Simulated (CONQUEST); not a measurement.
Runs of CONQUEST 1.3 on TePd. Symmetry: P6_3/mmc, No. 194, hexagonal system. Conventional cell: a = 4.152 Å, b = 4.152 Å, c = 5.672 Å, α = 90.00°, β = 90.00°, γ = 120.00°. Around Te (site symmetry -6m2) lie 6 Pd at 2.79 Å. Pd (site symmetry -3m) is surrounded by 6 Te at 2.79 Å and 2 Pd at 2.84 Å. 

```csv
potentials or basis,cell,gap on the mesh (eV),pressure (GPa),largest force (eV/Å)
"PseudoDojo NC PBE, SZ, grid cutoff 120 Ha","atoms moved at random, drawn with an rms of 0.05 Å",none,20.7,0.83
"PseudoDojo NC PBE, DZP, grid cutoff 120 Ha",as given,none,7.1,(b)
"PseudoDojo NC PBE, SZP, grid cutoff 120 Ha",as given,none,9.6,(a)
"PseudoDojo NC PBE, SZ, grid cutoff 120 Ha",as given,none,20.4,0.04
"PseudoDojo NC PBE, DZP, grid cutoff 120 Ha","atoms moved at random, drawn with an rms of 0.05 Å",none,7.2,0.59
```

Alike in all rows: task single point; level PBE; no spin polarisation; k mesh 5 × 4 × 3; smearing fermi-dirac 0.05 eV.

Question: Estimate the missing entries.

Answer: (a) 0.02; (b) 0.03.

Caveats: the basis of atomic orbitals isn't converged, which shifts pressures, moduli and gaps; the box holds several primitive cells, so bands are folded and the points are those of the box's own zone (some runs); the atomic basis is small (some runs); so large a pressure means that the cell lies far from this level's equilibrium, or that cutoff or potentials fall short (some runs).

A k mesh can miss the band edges, and the runs leave out spin-orbit coupling on Pd, Te.

A gap of «none» marks a metal or a gap under the smearing width.

Cost: 5 timed runs behind this (PBE single point) took 34 s to 1.7 min of wall time each (median 51 s), on one thread of Intel Xeon Platinum 8488C (Sapphire Rapids). Launch command: `OMP_NUM_THREADS=1 Conquest`. The hosts were shared with other jobs.
